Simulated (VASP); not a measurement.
**InTe: single point with PBE**

Crystal: InTe.

```
CELL_PARAMETERS angstrom
0.00000 3.08000 3.08000
3.08000 0.00000 3.08000
3.08000 3.08000 0.00000
ATOMIC_POSITIONS crystal
Te 0.50000 0.50000 0.50000
In 0.00000 0.00000 0.00000
```

| Quantity | Value |
| --- | --- |
| Program | VASP 6.6.1 |
| Task | single point |
| Functional | PBE |
| Potentials or basis | VASP PAW PBE potentials, release 64 (Te, In_d) |
| Cutoff | 520 eV |
| k mesh | 8 × 8 × 8 |
| Occupations | gaussian, width 0.024 eV |
| Spin | no spin polarisation |
| Further INCAR settings | ALGO = Normal; EDIFF = 1e-06; NBANDS = 16 |

```
Pressure               : 3.0 GPa
Band gap on the k mesh : none (metal or under the smearing width)
```

Levels at points of the mesh, in eV from the Fermi level:
| k point | band 6 | band 7 | band 8 | band 9 | band 10 | band 11 | band 12 | band 13 |
| --- | --- | --- | --- | --- | --- | --- | --- | --- |
| (0.00, 0.00, 0.00) | -12.75 | -2.34 | -1.76 | -1.76 | -1.76 | 5.19 | 5.19 | 5.19 |
| (0.50, 0.00, 0.00) | -11.58 | -7.12 | -1.51 | -1.51 | 1.00 | 1.82 | 1.82 | 2.00 |
| (0.50, 0.50, 0.00) | -10.96 | -5.39 | -4.14 | -3.41 | -3.41 | 2.63 | 6.79 | 6.79 |

Run time: 22 s on 1 thread of AMD EPYC 7R43 64-Core Processor (Zen 3) (shared host), peak memory 0.15 GiB.

Spin-orbit coupling is left out, which matters for the levels of Te.
